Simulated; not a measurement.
KFeN: the effect of Hubbard term

Crystal: KFeN.

```xyz
3
Lattice="1.5408 0.8896 5.5103 -1.5408 0.8896 5.5103 0.0000 -1.7792 5.5103" Properties=species:S:1:pos:R:3 pbc="T T T"
Fe    0.0000    0.0000    8.8575
K     0.0000    0.0000    0.4790
N     0.0000    0.0000    3.7568
```

The cell comes from a database or a generator and needn't be the stable form of this composition.

Alike in all runs:

| Quantity | Value |
| --- | --- |
| Program | unnamed code |
| Task | band structure |
| Functional | PBE |
| Potentials or basis | built-in PAW |
| Cutoff | 420 eV (not typed: the program's choice for these potentials) |
| k mesh | 10 × 10 × 10 |
| Occupations | fermi-dirac, width 0.05 eV |
| Spin | collinear spin, ferromagnetic start |
| Starting moments | [3.0, 0.0, 0.0] μB |
| Path | [["G", "L", "B1"], ["B", "Z", "G", "X"], ["Q", "F", "P1", "Z"], ["L", "P"]] |
| Points for each segment of the path | 14 |
| Hubbard projectors | ortho-atomic (the default) |
| Double counting | fll (the default) |

```csv
Hubbard term,pressure (GPa),moment (μB),largest force (eV/Å)
Fe d U = 2 eV,14.5,2.87,0.85
Fe d U = 3 eV,15.5,2.89,0.93
Fe d U = 4 eV,17.6,3.04,1.01
Fe d U = 5 eV,20.6,3.25,1.06
Fe d U = 6 eV,24.9,3.55,1.16
Fe d U = 8 eV,?,?,?
```

Q: What does the run with Hubbard term Fe d U = 8 eV give?

A: Pressure 31.1 GPa; moment 3.86 μB; largest force 1.38 eV/Å.

Worked out: A parabola through the other rows of the pressure, of slope 6.88 GPa per eV there, extrapolates to 36.5 GPa, against the run's 31.1. A parabola through the other rows of the moment, of slope 0.526 μB per eV there, extrapolates to 4.43 μB, against the run's 3.86. A parabola through the other rows of the largest force, of slope 0.0807 eV/Å per eV there, extrapolates to 1.31 eV/Å, against the run's 1.38.

Caveats: the magnetic or orbital state may not be the lowest; a cell with one magnetic atom can't hold antiferromagnetic order, which such compounds often take; forces of over 1 eV/Å show positions far from the minimum, so gaps and moduli don't describe the material at rest (some runs); the pressure on the cell as given is tens of GPa (some runs).

Cost: 6 timed runs behind this (PBE+U band structure; inputs of 3 atoms) took 21 s to 3.2 min of wall time each (median 1.8 min), on 2 threads of Intel Xeon Platinum 8375C (Ice Lake). Launch command: `dft run input.yaml --threads 2 --pin off --max-ram 5632MiB --backend cpu --events-out ev --progress --plain --runs-dir out`. The hosts were shared, and the program was a development build.
